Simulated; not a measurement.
Write a Python script for the Python package of the program (0.2.0) that makes a comparison of magnetic orders of FeCuNi, space group P3m1. Settings (first run): revPBE, PAW, cutoff 530 eV, 8×8×3 k-points, cold smearing of 0.02 eV, collinear spin.

```
Fe Cu Ni
1.0
     2.47292    0.00000    0.00000
    -1.23646    2.14161    0.00000
     0.00000    0.00000    6.17562
Fe Cu Ni
1 1 1
Direct
  0.00000 0.00000 0.34238
  0.33333 0.66667 0.99986
  0.66667 0.33333 0.65777
```

`orders.py`
```python
# -*- coding: utf-8 -*-
'''Magnetic orders of FeCuNi compared.'''

import dft as az
import numpy as np


def count_gap(report):
    # lowest empty less highest filled band, counting bands; zero where they overlap
    return max(report.get('gap_by_band_count_ev') or 0.0, 0.0)

CELL = [
    (2.472918, 0.0, 0.0),
    (-1.236459, 2.14161, 0.0),
    (0.0, 0.0, 6.175618),
]
ATOMS = [
    ('Fe', (0.0, 0.0, 0.342376)),
    ('Cu', (1 / 3, 2 / 3, 0.999859)),
    ('Ni', (2 / 3, 1 / 3, 0.657765)),
]


def with_moments(moments):
    crystal = az.Crystal(lattice=az.Lattice.of(CELL))
    for (symbol, position), moment in zip(ATOMS, moments):
        crystal = crystal.atom(symbol, position, moment=moment or None)
    return crystal

# starting moments in muB, one an atom
orders = {
    'FM': [3.5, 0, 1.5],
    'AFM': [3.5, 0, -1.5],
}

rows = []
for label, moments in orders.items():
    base = (
        with_moments(moments).calculation()
        .functional('revpbe')
        .basis(530)
        .accuracy('medium')
        .kpoints(8, 8, 3, shift=0.5)
        .occupations('Marzari-Vanderbilt', width=20 * az.meV)
        .mixing('broyden', ndim=12, beta=0.2)
        .scf(max_iterations=200, extra_bands=6)
        .spin('collinear')
        .band_table()
    )
    report = base.run().report
    rows.append((label, report['free_energy_ev'], report['magnetization_mub'], report['absolute_magnetization_mub'], max(abs(m) for m in report['site_moments_mub']), count_gap(report)))
    print(label, 'site moments:', [round(m, 2) for m in report['site_moments_mub']])

# the same cell with no spin polarisation
plain = (
    with_moments([0] * len(ATOMS)).calculation()
    .functional('revpbe')
    .basis(530)
    .accuracy('medium')
    .kpoints(8, 8, 3, shift=0.5)
    .occupations('Marzari-Vanderbilt', width=20 * az.meV)
    .mixing('broyden', ndim=12, beta=0.2)
    .scf(max_iterations=200, extra_bands=6)
    .band_table()
)
report = plain.run().report
rows.append(('NM', report['free_energy_ev'], 0.0, 0.0, 0.0, count_gap(report)))

lowest = min(row[1] for row in rows)
rows = [(row[0], 1000 * (row[1] - lowest) / 2, *row[2:]) for row in sorted(rows, key=lambda row: row[1])]
print('         order  meV/magnetic atom         net muB    absolute muB  largest site muB  gap by band count eV')
for row in rows:
    print(f'{str(row[0]):>14s}  {row[1]:17.2f}  {row[2]:14.3f}  {row[3]:14.3f}  {row[4]:16.3f}  {row[5]:20.3f}')
print('lowest of these starts:', rows[0][0])
```

Output of `python orders.py`:
```text
DeckWarning: crystal.symmetry: narrowed to the stabiliser of the k-point mesh — unitary ops 6 → 2; excluded 4 operations that carry a point of the 8×8×3 mesh (shift [0.5, 0.5, 0.5]) off the mesh (the [...]
DeckWarning: the band count 33 (scf.n_extra_bands) hosts the net moment |M| = 5.0000 μB (N_el = 53) but caps the reachable moment at 2·n_bands − N_el = 13.0000 μB, below the 35 bands that the [...]
FM site moments: [2.4, 0.05, 0.66]
DeckWarning: the band count 33 (scf.n_extra_bands) hosts the net moment |M| = 2.0000 μB (N_el = 53) but caps the reachable moment at 2·n_bands − N_el = 13.0000 μB, below the 35 bands that the [...]
RunWarning: the starting moments were not kept: 1 of 2 ended reversed and 1 kept their direction, counting a site from 0.1 μB. The largest reversed, site 2 (counted from 0, in the order of the [...]
AFM site moments: [2.4, 0.05, 0.66]
         order  meV/magnetic atom         net muB    absolute muB  largest site muB  gap by band count eV
           AFM               0.00           3.063           3.310             2.397                 0.000
            FM               0.00           3.063           3.310             2.397                 0.000
            NM             197.03           0.000           0.000             0.000                 0.000
lowest of these starts: AFM
```
(Warnings from the package without file and line, shortened.)

In order of energy: ferromagnetic (+0.0 meV an atom, largest site moment 2.40 μB), ferromagnetic (+0.0 meV an atom, largest site moment 2.40 μB) and non-magnetic (+131.4 meV an atom, largest site moment 0.00 μB). These are the states reached from the starts typed.

The settings weren't tested for convergence. The SCF didn't keep the moments it started from (some shrank, vanished or turned); what is printed is the state reached. The mesh is modest for a metal, so energies can be off by several to tens of meV an atom and pressures by half a GPa or more; differences at equal mesh fare better. A gap by band count of zero or less means overlapping bands, a metal, and at an odd count of electrons it is no gap at all. This cell is a computed structure, which may not be the phase found in nature. Levels are Kohn-Sham eigenvalues on this mesh. Each row is the state reached from that start at the given structure, not necessarily the lowest of its order; other orders weren't tried. The whole script took 77 s on 1 thread of Arm Neoverse V2 (shared host), peak memory 0.51 GiB.
